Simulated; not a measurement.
RhI3 (C2/m) from a database structure at its r2SCAN+rVV10 geometry, run in a PAW code at 2 levels of theory. Calculated for a static, non-magnetic cell.

The r2SCAN input:
```yaml
crystal:
  lattice:
    - [3.3993426373, -5.8867902033, -0.0061191671]
    - [3.3993426373, 5.8867902033, -0.0061191671]
    - [-2.0866831232, 0.0, 6.5102323452]
  atoms:
    - { symbol: Rh, position: [0.8333830833, 0.1666169167, 0.0] }
    - { symbol: Rh, position: [0.1666169167, 0.8333830833, 0.0] }
    - { symbol: I, position: [0.9232795658, 0.570839914, 0.2308874254] }
    - { symbol: I, position: [0.0767204342, 0.429160086, 0.7691125746] }
    - { symbol: I, position: [0.429160086, 0.0767204342, 0.7691125746] }
    - { symbol: I, position: [0.570839914, 0.9232795658, 0.2308874254] }
    - { symbol: I, position: [0.2187638518, 0.2187638518, 0.2339772155] }
    - { symbol: I, position: [0.7812361482, 0.7812361482, 0.7660227845] }
kpoints:
  mp_grid: { grid: [4, 4, 4] }
  band_path:
    path:
      - [0.0, 0.0, 0.0]
      - [-0.5, 0.5, 0.0]
      - [-0.5, 0.5, 0.5]
      - [0.0, 0.0, 0.5]
      - [-0.5, 0.0, 0.5]
      - [-0.5, 0.0, 0.0]
    npoints: 1
hamiltonian:
  xc: r2scan
scf:
  occupations: { method: fixed }
  n_extra_bands: 6
output:
  forces: true
  stress: true
  eigenvalues: true
```

Main results, then, where recorded, the levels near the gap in eV from the Fermi energy (columns number the bands from 0), one row a point of the path (Γ, Y, M, A, L₂, V₂):
```
Crystal: 8 atoms, lattice volume = 260.405 Å³
Symmetry: 4 space group operations
Space group: C2/m (ITA 12)
```
```
Basis set: ecut = 500 eV, 6629 PW (Γ)
k-points: 24 of 64
SCF 1 converged in 8 iterations: F = -58001.584142 eV  dr2 = 2.41e-8
Free energy (F): -58001.584142 eV
Fermi energy:    7.576005 eV
--- Forces (eV/Å), atoms counted from 1 ---
  atom   1  Rh      0.00000      0.00122      0.00000
  atom   2  Rh      0.00000    -0.00122      0.00000
  atom   3  I       0.00309    -0.00530    -0.00546
  atom   4  I     -0.00309      0.00530      0.00546
  atom   5  I     -0.00309    -0.00530      0.00546
  atom   6  I       0.00309      0.00530    -0.00546
  atom   7  I     -0.00656      0.00000    -0.00477
  atom   8  I       0.00656      0.00000      0.00477
--- Stress (GPa, compression-positive) ---
        1.014852       0.000000      -0.002262
        0.000000       1.014891       0.000000
       -0.002262       0.000000       0.983119
  P = ⅓ Tr σ = 1.0043 GPa (10.043 kbar)
```
```tsv
band_63	band_64	band_65	band_66	band_67	band_68	band_69	band_70
-0.959	-0.687	-0.336	-0.199	-0.180	1.207	1.429	1.865
-0.940	-0.833	-0.726	-0.092	0.000	1.275	1.868	1.897
-0.817	-0.782	-0.542	-0.400	-0.236	1.241	1.313	1.496
-0.871	-0.720	-0.592	-0.315	-0.288	1.327	1.456	1.981
-0.881	-0.682	-0.492	-0.408	-0.176	1.386	1.627	1.812
-0.875	-0.720	-0.645	-0.309	-0.056	1.261	1.386	1.669
```

r2SCAN gives an indirect gap of 1.21 eV, from Y to Γ; the least direct gap is 1.27 eV at Y. The lowest empty level at M lies only 34 meV higher, so the place of the conduction bottom isn't settled.

PBE0. Against the first input these blocks differ (the band path and keys that only write files left aside):
```yaml
kpoints:
  mp_grid: { grid: [4, 4, 2] }
hamiltonian:
  xc: pbe0
```

```
Basis set: ecut = 420 eV, 5091 PW (Γ)
k-points: 14 of 32
SCF 1 stopped early in 5 iterations: F = -57885.362435 eV  dr2 = 3.45e-5
SCF 2 stopped early in 8 iterations: F = -57911.802643 eV  dr2 = 3.85e-5
hybrid outer 1: dexx = +1.165e-1 eV, tail = 5.48e-4 eV
SCF 3 converged in 7 iterations: F = -57911.802984 eV  dr2 = 6.19e-10
hybrid outer 2: dexx = +7.934e-6 eV, tail = 3.38e-7 eV, Δε = 1.17e-2 eV, ΔF = 1.43e-2 eV/Å
SCF 4 converged in 4 iterations: F = -57911.802984 eV  dr2 = 3.55e-10
hybrid outer 3: dexx = +3.886e-8 eV, tail = 1.13e-9 eV, Δε = 2.60e-4 eV, ΔF = 2.06e-4 eV/Å
Free energy (F): -57911.802984 eV
Fermi energy:    6.732462 eV
--- Forces (eV/Å), atoms counted from 1 ---
  atom   1  Rh      0.00000      0.00121      0.00000
  atom   2  Rh      0.00000    -0.00121      0.00000
  atom   3  I       0.07789    -0.12272    -0.20931
  atom   4  I     -0.07789      0.12272      0.20931
  atom   5  I     -0.07789    -0.12272      0.20931
  atom   6  I       0.07789      0.12272    -0.20931
  atom   7  I     -0.13990      0.00000    -0.21394
  atom   8  I       0.13990      0.00000      0.21394
--- Stress (GPa, compression-positive) ---
        0.079445       0.000000      -0.018234
        0.000000       0.055692       0.000000
       -0.018234       0.000000       0.203603
  P = ⅓ Tr σ = 0.1129 GPa (1.129 kbar)
```
```tsv
band_63	band_64	band_65	band_66	band_67	band_68	band_69	band_70
-1.016	-0.737	-0.108	-0.035	-0.022	2.675	2.938	3.302
-1.043	-0.971	-0.866	-0.124	0.000	2.691	3.371	3.418
-0.929	-0.663	-0.647	-0.527	-0.419	2.670	2.785	2.946
-1.024	-0.887	-0.642	-0.173	-0.162	2.810	2.969	3.433
-1.060	-0.701	-0.586	-0.409	-0.285	2.821	3.088	3.297
-1.097	-0.880	-0.769	-0.241	-0.165	2.714	2.808	3.162
```

The PBE0 gap is indirect, 2.67 eV (Y to M), below the direct gap of 2.69 eV at Y. The lowest empty level at Γ lies only 5 meV higher, so the place of the conduction bottom isn't settled. The mean stress, +0.1 GPa, is small, and the program warns that its thresholds are loose for a hybrid's stress.

The hybrids run on coarser meshes, which limits their stresses and small splittings of levels.

Totals of different functionals can't be compared.

No spin-orbit coupling is included; it can move band edges with weight on the heavy atoms by tenths of an eV.

Run times: 5 timed runs behind this (inputs of 8 atoms) took 32 s to 8.1 min of wall time each (median 96 s), on 4 threads of Arm Neoverse N1. Among them: PBE band structure, 32 s; r2SCAN single point, 37 s; r2SCAN+rVV10 relaxation, 4.8 min; PBE0 single point, 8.1 min. Launch command: `dft run input.yaml --threads 4 --pin off --max-ram 5529MiB --backend cpu --events-out ev --progress --plain --runs-dir out`. This isn't a like-for-like benchmark. The hosts were shared, and the program was a development build.
